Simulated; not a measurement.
# Gd2O3 (P-3m1): band structure with PBE0

Aim: the band structure of Gd2O3 with PBE0.

Program: an electronic-structure code. These are calculated values, not measurements. Logs are shortened: lines on timing, memory, paths and dates and some standing lists are left out, and cuts for length are marked.

### 1 Starting point

Symmetry: P-3m1, No. 164, trigonal system. The conventional cell has a = 3.729 Å, b = 3.729 Å, c = 5.894 Å, α = 90.00°, β = 90.00°, γ = 120.00°. Around Gd (site symmetry 3m) lie 4 O at 2.24 to 2.34 Å. O (site symmetry 3m) has 4 Gd at 2.24 to 2.34 Å as nearest neighbours. Around O (site symmetry -3m) lie 6 Gd at 2.60 Å.

The cell comes from a database or a generator and needn't be the stable form of this composition.

### 2 Band structure, PBE0, collinear spin, ferromagnetic start

Contents of input:

```
crystal:
  lattice:
    - [3.7285259174, 0.0, 0.0]
    - [-1.8642629587, 3.2289981632, 0.0]
    - [0.0, 0.0, 5.89412876]
  atoms:
    - { symbol: Gd, position: [0.3333333333, 0.6666666667, 0.24787675], spin: 7.0 }
    - { symbol: Gd, position: [0.6666666667, 0.3333333333, 0.75212325], spin: 7.0 }
    - { symbol: O, position: [0.3333333333, 0.6666666667, 0.64568913] }
    - { symbol: O, position: [0.6666666667, 0.3333333333, 0.35431087] }
    - { symbol: O, position: [0.0, 0.0, 0.0] }
hamiltonian:
  xc: pbe0
  pseudopotentials: { kind: paw }
magnetization:
  spin_polarized: true
kpoints:
  mp_grid: { grid: [6, 6, 4] }
  band_path:
    path:
      - [[0.0, 0.0, 0.0], [0.5, 0.0, 0.0], [0.3333333333, 0.3333333333, 0.0], [0.0, 0.0, 0.0], [0.0, 0.0, 0.5], [0.5, 0.0, 0.5], [0.3333333333, 0.3333333333, 0.5], [0.0, 0.0, 0.5]]
      - [[0.5, 0.0, 0.5], [0.5, 0.0, 0.0]]
      - [[0.3333333333, 0.3333333333, 0.0], [0.3333333333, 0.3333333333, 0.5]]
    npoints: 4
scf:
  occupations: { method: fermi_dirac, width: 0.05 }
  n_extra_bands: 12
output:
  forces: true
  stress: true
  eigenvalues: true
  fatbands: false
```

Potentials or basis: built-in PAW.

The program printed:

```text
Warning: the band count 39 (scf.n_extra_bands) hosts the net moment |M| = 14.0000 μB (N_el = 54) but caps the reachable moment at 2·n_bands − N_el = 24.0000 μB, below the 41 bands that the automatic rule leaves for it — a moment growing past the seed, or the majority channel's smearing tail, pins there with fewer empty majority states than that count leaves; raise or omit scf.n_extra_bands unless the cap is intended
Warning: output.stress: scf.convergence.dr2_threshold = 1e-7 eV (the SCF's general default) is looser than the 5e-10 eV advised for a printed stress (1e-10 eV for each atom of the cell: 5). What an SCF threshold leaves in a stress goes as its square root, and in the free energy as the threshold itself, and one threshold admits the most on a small cell: of the crystals measured, under no hybrid functional and no lock of the moments, on runs that ended without the residual-converged pass, on stresses that held no estimate of that error, the worst erred by over 100 MPa in a component at 1e-7 eV an atom and by under 5 at 1e-10. Set scf.convergence.dr2_threshold to 5e-10 eV or tighter. The threshold is an SCF's pass mark: one that does not reach it within its budget of iterations ends unconverged, or closes short of it on a stop that the run arms, and scf.convergence.dr2_threshold's page says what that costs each kind of run
Warning: output.stress: scf.exx.energy_threshold = 1e-6 eV is looser than the 5e-8 eV advised for a stress under a hybrid functional (1e-8 eV for each atom of the cell: 5). Every SCF of the exchange loop can meet its threshold on dr2 while the loop round them stops early: no threshold on dr2 bounds what that leaves in the stress. Set scf.exx.energy_threshold to 5e-8 eV or tighter. The threshold is the loop's pass mark: a loop that does not reach it within its budget of cycles ends unconverged, and scf.exx.energy_threshold's page has the law
scf.n_extra_bands = 12 over 27 filled bands (N_el = 54.0): the run solves 39 bands
GPUs: using 1 of 1 available (devices: 1).
Engine: dft, x86_64-unknown-linux-gnu
Pseudopotentials: kind: paw
Pseudopotential: Gd, paw, valence charge 18, recommended cutoff 420 eV (normal), Gd.paw
Pseudopotential: O, paw, valence charge 6, recommended cutoff 420 eV (normal), O.paw
Functional definition: PBE0
  parameter a = 0.25
  parameter kappa = 0.804
  parameter beta = 0.06672455060314922
  exchange = (1 - a)*pbe_x(kappa = kappa, mu = beta*pi^2/3) + a*exact_x
  correlation = pbe_c(beta = beta)
device memory: the entry about to start is reckoned to put 1.9 GiB on a device that reports 53.3 GiB free (of which the cap on the GPU budget leaves the run 18.0 GiB)
GPU FFT provider: cuFFT
GPU libraries: cuBLAS 13.8.2, cuFFT 12.4.0, cuSOLVER 12.3.4
Crystal: 5 atoms, lattice volume = 70.962 Å³
Basis set: ecut = 420 eV, 1387 PW (Γ), exchange–correlation on 50×50×80 points (8 copies of the dense FFT grid, shifted against one another)
Bands: 39, of which v1, the nominal top of the filled ones, is band 27 counted from 1 (26 counted from 0)
Symmetry: 12 space group operations
Space group: P-3m1 (ITA 164), of the structure as read, at distance tolerance 4.1e-5 Å
Magnetic group: BNS 164.85 (UNI 1315), of the structure as read, at distance tolerance 4.1e-5 Å
k-points: 24 of 144
Non-local potential: Gd, projectors of the file, l = 0: 3, l = 1: 2, l = 2: 2, l = 3: 3
Non-local potential: O, projectors of the file, l = 0: 2, l = 1: 2, l = 2: 1
PAW form: soft (Blöchl's): semilocal exchange-correlation on the pseudo side does not see the compensation charge
PAW frozen core: Gd, regenerated for the run's functional, and the local potential with it (the file was generated under x = pbe(κ = 0.804, μ = 0.2195149727645171), c = pbe(β = 0.06672455060314922))
PAW frozen core: O, regenerated for the run's functional, and the local potential with it (the file was generated under x = pbe(κ = 0.804, μ = 0.2195149727645171), c = pbe(β = 0.06672455060314922))
PAW one-centre angular grid: Gd, 590 points (default); XC on 64 Gauss nodes
[... 89 lines left out ...]
Free energy (F): -20378.439309 eV
Frozen-core exchange: fock
Harris-Foulkes:  -20378.439309 eV  (|F-HF|=1.38e-10)
Internal energy: -20378.439309 eV  (E = F + TS)
E sigma→0 (E₀):  -20378.439309 eV
Fermi energy:    13.561000 eV
--- Per-component energies (eV) ---
  E_band       = -38.040060
  E_kinetic    = 1336.017979
  E_local      = -4536.736892  (includes V_loc(G=0)·N_el)
  E_nonlocal   = 714.308529
  E_hartree    = 1843.835160
  E_xc         = -534.033673
  E_vxc        = -612.636139  (∫ρ·V_xc dr)
  E_exx        = -198.312279  (= α·E_x^exact, valence–valence)
  E_paw        = -13331.614204  (= ΣΔE_a)
  E_vpaw       = -230.047183  (= ΣTr[D̂ρ^β])
  E_aug_tail   = 0.007252  (compensation charges beyond the density's cutoff)
  E_ewald      = -5672.643784
  E_core_change = 0.732603  (= ΣΔE_core)
  E_smearing   = -0.000000  (= −TS)
  E_closure    = 0.000001  (closes the sum)
  Σ components = -20378.439309   (vs F -20378.439309, Δ=3.64e-12)
--- Forces (eV/Å), atoms counted from 1 ---
  atom   1  Gd    -0.00000000    -0.00000000     0.13176746
  atom   2  Gd     0.00000000     0.00000000    -0.13176746
  atom   3  O     -0.00000000    -0.00000000     0.04544962
  atom   4  O      0.00000000     0.00000000    -0.04544962
  atom   5  O      0.00000000     0.00000000     0.00000000
  max |Σ_I F_I| component: 4.63e-18 eV/Å
--- Stress (GPa, compression-positive) ---
       -0.226015      -0.000000      -0.000000
       -0.000000      -0.226015       0.000000
       -0.000000       0.000000       0.370829
  P = ⅓ Tr σ = -0.0271 GPa (-0.271 kbar)
--- Band table (eV; the first three rows and the last of 48) ---
  k-point 0 ↑: bands = ["-34.2430", "-34.1670", "-11.6236", "-10.2855", "-10.2855", "-10.1610", "-10.1610", "-10.1443", "-7.4557", "-7.1612", "-5.6167", "6.1278", "6.2146", "6.2146", "6.2296", "6.2296", "6.2877", "6.3610", "6.3610", "6.3649", "6.4135", "6.4135", "6.4266", "6.5039", "6.5077", "7.6148", "7.6148", "7.6758", "7.7109", "7.7109", "8.4009", "10.1688", "10.1688", "10.5809", "16.8975", "17.4833", "17.4833", "17.8855", "19.8373"]
  k-point 1 ↑: bands = ["-34.2320", "-34.1781", "-11.4981", "-10.4086", "-10.2698", "-10.2698", "-10.1769", "-10.1769", "-7.2941", "-6.9921", "-5.7901", "6.1811", "6.2091", "6.2091", "6.2192", "6.2192", "6.2516", "6.3879", "6.4029", "6.4029", "6.4332", "6.4332", "6.4471", "6.5045", "6.5072", "7.2017", "7.2017", "7.2279", "8.0994", "8.0994", "8.8397", "10.1515", "10.1628", "10.1628", "17.5547", "17.7622", "17.7622", "18.1169", "19.7732"]
  k-point 2 ↑: bands = ["-34.2085", "-34.2018", "-11.2937", "-10.7319", "-10.2445", "-10.2445", "-10.2025", "-10.2025", "-7.2425", "-6.5936", "-6.1028", "6.2072", "6.2072", "6.2078", "6.2078", "6.2262", "6.2749", "6.3374", "6.4472", "6.4472", "6.4646", "6.4646", "6.5056", "6.5060", "6.5554", "6.8671", "6.9856", "6.9856", "8.2689", "8.2689", "9.2907", "9.5956", "10.1643", "10.1643", "18.0775", "18.1398", "18.1398", "18.8155", "19.3334"]
  k-point 23 ↓: bands = ["-30.8565", "-30.8565", "-10.2994", "-10.2994", "-8.8899", "-8.3530", "-7.9310", "-7.9310", "-5.7746", "-4.8272", "-4.8272", "7.1213", "7.1213", "7.9726", "8.7280", "8.7280", "9.0384", "9.6330", "9.6330", "9.8460", "17.5381", "18.4038", "18.7243", "18.7243", "19.0586", "19.2195", "19.2195", "19.2483", "19.2483", "19.2738", "19.4031", "19.4031", "19.6005", "19.6005", "19.6999", "19.7313", "20.3577", "20.5900", "20.5900"]
```

bands.tsv:

```text
[... 61 lines left out ...]
```

Wall time 3.6 min (1 × NVIDIA H100 80GB HBM3 with 2 threads of AMD EPYC 7R13 (Zen 3), shared host); peak memory 2.7 GiB.

Results:

- Free energy: -20378.4393 eV
- Pressure: 0.0 GPa
- Largest force: 0.132 eV/Å
- Band gap on the k mesh: 5.98 eV, indirect (least direct gap 6.32 eV)
- Band gap along the path: 5.98 eV, indirect (least direct gap 6.32 eV)
- Net moment: 14.00 μB per cell
- Absolute moment: 14.14 μB per cell
- Site moments: Gd +6.85; O -0.02 μB

Forces on the atoms (eV/Å):
```
Gd   0.000  0.000  0.132
Gd   0.000  0.000 -0.132
O    0.000  0.000  0.045
O    0.000  0.000 -0.045
O    0.000  0.000  0.000
```

Stress tensor (GPa, compression positive):
```
-0.23  0.00  0.00
 0.00 -0.23  0.00
 0.00  0.00  0.37
```

Levels at the corners of the path, in eV from the valence-band top:
Spin up:
| point | band 30 | band 31 | band 32 | band 33 | band 34 | band 35 | band 36 | band 37 | band 38 | band 39 |
| --- | --- | --- | --- | --- | --- | --- | --- | --- | --- | --- |
| Γ | -2.87 | -2.18 | -0.41 | -0.41 | 0.00 | 6.32 | 6.90 | 6.90 | 7.30 | 9.26 |
| M | -1.70 | -1.15 | -0.94 | -0.92 | -0.41 | 6.24 | 7.95 | 8.17 | 8.34 | 8.86 |
| K | -2.15 | -1.58 | -0.91 | -0.91 | -0.71 | 5.98 | 7.79 | 7.79 | 8.68 | 8.72 |
| Γ | -2.87 | -2.18 | -0.41 | -0.41 | 0.00 | 6.32 | 6.90 | 6.90 | 7.30 | 9.26 |
| A | -2.31 | -1.29 | -0.99 | -0.42 | -0.42 | 7.50 | 7.56 | 7.56 | 8.23 | 8.75 |
| L | -1.61 | -1.57 | -0.95 | -0.80 | -0.42 | 7.42 | 7.47 | 8.98 | 9.14 | 9.26 |
| H | -1.46 | -1.46 | -0.80 | -0.80 | -0.71 | 6.84 | 7.34 | 8.85 | 8.87 | 8.87 |
| A | -2.31 | -1.29 | -0.99 | -0.42 | -0.42 | 7.50 | 7.56 | 7.56 | 8.23 | 8.75 |
| L | -1.61 | -1.57 | -0.95 | -0.80 | -0.42 | 7.42 | 7.47 | 8.98 | 9.14 | 9.26 |
| M | -1.70 | -1.15 | -0.94 | -0.92 | -0.41 | 6.24 | 7.95 | 8.17 | 8.34 | 8.86 |
| K | -2.15 | -1.58 | -0.91 | -0.91 | -0.71 | 5.98 | 7.79 | 7.79 | 8.68 | 8.72 |
| H | -1.46 | -1.46 | -0.80 | -0.80 | -0.71 | 6.84 | 7.34 | 8.85 | 8.87 | 8.87 |
Spin down:
| point | band 18 | band 19 | band 20 | band 21 | band 22 | band 23 |
| --- | --- | --- | --- | --- | --- | --- |
| Γ | -0.79 | -0.79 | -0.32 | 6.63 | 7.19 | 7.52 |
| M | -1.21 | -1.12 | -0.73 | 6.49 | 7.73 | 8.31 |
| K | -1.26 | -1.26 | -0.71 | 6.40 | 7.79 | 7.79 |
| Γ | -0.79 | -0.79 | -0.32 | 6.63 | 7.19 | 7.52 |
| A | -1.39 | -0.79 | -0.79 | 7.68 | 7.85 | 7.86 |
| L | -1.23 | -1.00 | -0.53 | 7.33 | 7.46 | 8.34 |
| H | -0.95 | -0.95 | -0.73 | 6.96 | 7.82 | 8.14 |
| A | -1.39 | -0.79 | -0.79 | 7.68 | 7.85 | 7.86 |
| L | -1.23 | -1.00 | -0.53 | 7.33 | 7.46 | 8.34 |
| M | -1.21 | -1.12 | -0.73 | 6.49 | 7.73 | 8.31 |
| K | -1.26 | -1.26 | -0.71 | 6.40 | 7.79 | 7.79 |
| H | -0.95 | -0.95 | -0.73 | 6.96 | 7.82 | 8.14 |

Caveat: the magnetic or orbital state may not be the lowest; the pressure holds a Pulay correction of +0.4 GPa for the finite cutoff; spin-orbit coupling is left out, which moves the levels of the heavy elements; the PAW data sets come from PBE, with cores solved anew for the run's functional, which leaves a small shift of forces and pressure; the thresholds are loose for stress. The state reached can hang on the start; a lower one may exist.
